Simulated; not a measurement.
Zr2Cu: stiffness from a series of strains

```yaml
crystal:
  lattice:
    - [-1.61020, 1.61020, 5.59160]
    - [1.61020, -1.61020, 5.59160]
    - [1.61020, 1.61020, -5.59160]
  atoms:
    - { symbol: Zr, position: [0.34000, 0.34000, 0.00000] }
    - { symbol: Zr, position: [0.66000, 0.66000, 0.00000] }
    - { symbol: Cu, position: [0.00000, 0.00000, 0.00000] }
```

Atoms are numbered in the order listed.

The conventional cell has a = 3.220 Å, b = 3.220 Å, c = 11.183 Å, α = 90.00°, β = 90.00°, γ = 90.00°. Zr (atom 1) is surrounded by 4 Cu at 2.90 Å and 8 Zr at 3.04 to 3.22 Å. Around Cu (atom 3) lie 8 Zr at 2.90 Å and 4 Cu at 3.22 Å.

The geometry is COD entry 1524981, unchecked; take it as a test cell.

Spin polarisation is left out, and whether a magnetic state lies lower isn't shown here.

All numbers below come from DFT, LDA, all-electron LAPW, scalar-relativistic.

The runs use a Γ-centred 14×14×14 k mesh, Fermi–Dirac smearing of 0.05 eV, basis error target 1 meV/atom, no spin polarisation.

The strain is applied along the Cartesian axes of the cell as listed (the other components stay zero). Fractional coordinates are held (clamped ions).

σ is the change of stress from the unstrained cell, whose pressure is -6.02 GPa (positive in compression); in σ tension is positive, so slopes are stress–strain coefficients at that pressure. In a metal the k mesh adds noise.

Only quantities that a quadratic follows smoothly over the whole series are listed; rougher ones are left out.

```
    εzz  σzz (GPa)  σxx (GPa)
-0.0200      -2.65      -1.76
 0.0000       0.00       0.00
 0.0100       1.27       0.80
 0.0200       2.49       1.56
```

Problem. Fit the series and read off the stiffness at zero strain.

Solution. Least-squares fits y = p0 + p1 x + p2 x² to the rows give σzz (GPa): p1 = 129, p2 = -200; σxx (GPa): p1 = 83, p2 = -250. So C33 = 129 GPa and C13 = 83 GPa, for these axes.

Problem. One run, at εzz = -0.0100, is withheld. Predict its row.

Solution. The fits give -1.30, -0.86; the run gave -1.30, -0.85.

Time and hardware: 5 timed runs behind this (inputs of 3 atoms) needed 3.2 to 3.6 min of wall time each (median 3.3 min), on one thread of Arm Neoverse V1. Launch command: `dft run input.yaml --threads 1 --pin off --max-ram 4096MiB --backend cpu --events-out ev --progress --plain --runs-dir out`. The hosts were shared with other jobs. The program was a development build.
